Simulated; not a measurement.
SiO₂ (P3_121) from a database structure, relaxed with r2SCAN. It is trigonal, P3_121 (No. 152); conventional cell a = 4.920 Å, c = 5.415 Å, 12.61 Å³ an atom. Around Si lie 4 O at 1.61–1.62 Å; around O lie 2 Si at 1.61–1.62 Å.

The axes x, y and z are those of this cell:
```
Si O
1.0
     4.91955    0.00000    0.00000
    -2.45977    4.26045    0.00000
     0.00000    0.00000    5.41495
Si O
3 6
Direct
  0.53111 0.53111 0.00000
  0.00000 0.46889 0.66667
  0.46889 0.00000 0.33333
  0.26918 0.41312 0.78442
  0.58688 0.85607 0.11775
  0.14393 0.73082 0.45109
  0.41312 0.26918 0.21558
  0.73082 0.14393 0.54891
  0.85607 0.58688 0.88225
```

Unstrained: PBE gives an indirect gap of 5.946 eV, from K to Γ; the least direct gap is 6.232 eV at Γ–A (0.10 of the way from Γ). The r2SCAN gap is indirect, 6.601 eV (K to Γ), below the direct gap of 6.886 eV at Γ–A (0.10 of the way from Γ). The HSE06 gap is indirect, 7.785 eV (K to Γ), below the direct gap of 8.081 eV at Γ–A (0.10 of the way from Γ). Meshes: PBE 6×6×6, r2SCAN 6×6×6, HSE06 6×6×4. Strains are changes of length per length. After each strain the atoms were relaxed again with r2SCAN within the symmetry that the strain leaves, so tilts or polar shifts that break it weren't tested; points keep the names that they have in the unstrained zone. Spin-unpolarised throughout; all numbers are computed.

Problem. Estimate what isotropic -3.0 % on every length does to the gap.

Solution. PBE: the gap goes from 5.946 to 6.232 eV (+0.286 eV). r2SCAN: the gap goes from 6.601 to 6.934 eV (+0.333 eV). HSE06: the gap goes from 7.785 to 8.111 eV (+0.326 eV). The r2SCAN energy rises by 14.5 meV an atom.

Problem. Estimate what isotropic -2.0 % on every length does to the gap.

Solution. PBE: the gap goes from 5.946 to 6.132 eV (+0.186 eV). r2SCAN: the gap goes from 6.601 to 6.819 eV (+0.218 eV). HSE06: the gap goes from 7.785 to 7.998 eV (+0.213 eV). The r2SCAN energy rises by 6.2 meV an atom.

Problem. Apply isotropic +1.0 % on every length. How far does the gap move, against the unstrained cell?

Solution. PBE: the gap goes from 5.946 to 5.860 eV (-0.086 eV). r2SCAN: the gap goes from 6.601 to 6.498 eV (-0.103 eV). HSE06: the gap goes from 7.785 to 7.685 eV (-0.100 eV). The r2SCAN energy rises by 1.2 meV an atom.

Problem. Estimate what isotropic +3.0 % on every length does to the gap.

Solution. PBE: the gap goes from 5.946 to 5.656 eV (-0.290 eV); the edges go from K → Γ to Γ–A (0.81) → Γ. r2SCAN: the gap goes from 6.601 to 6.258 eV (-0.343 eV); the edges go from K → Γ to Γ–A (0.81) → Γ. HSE06: the gap goes from 7.785 to 7.454 eV (-0.331 eV); the edges go from K → Γ to Γ–A (0.81) → Γ. The r2SCAN energy rises by 10.5 meV an atom.

Problem. Apply isotropic -1.0 % on every length. How far does the gap move, against the unstrained cell?

Solution. PBE: the gap goes from 5.946 to 6.037 eV (+0.091 eV). r2SCAN: the gap goes from 6.601 to 6.708 eV (+0.107 eV). HSE06: the gap goes from 7.785 to 7.889 eV (+0.104 eV). The r2SCAN energy rises by 1.5 meV an atom.

Problem. Estimate what isotropic +2.0 % on every length does to the gap.

Solution. PBE: the gap goes from 5.946 to 5.771 eV (-0.175 eV); the edges move from K → Γ to M → Γ. r2SCAN: the gap goes from 6.601 to 6.390 eV (-0.211 eV); the edges move from K → Γ to M → Γ. HSE06: the gap goes from 7.785 to 7.583 eV (-0.202 eV); the edges move from K → Γ to M → Γ. The r2SCAN energy rises by 4.8 meV an atom.

Where an edge lies off the special points, it is a point of the mesh or the k point where a search put PBE's edge or least direct gap, reused for the other functionals, whose own edges may lie a little apart.

The meshes of the hybrids are coarse, so their gaps aren't converged to the digits shown.

Wall-clock times with 9 atoms in the input: PBE single point (7 runs), 4.1 to 6.3 s each on 2 threads; r2SCAN single point (7 runs), 10 to 13 s each on 2 threads; HSE06 single point (7 runs), 53 to 88 s each on one NVIDIA H100 GPU, with 2 threads. They ran on 2 threads of AMD EPYC 7R13 (Zen 3), plus one NVIDIA H100 GPU for 7 of the runs. This isn't a like-for-like benchmark. The hosts were shared, and the program was a development build.
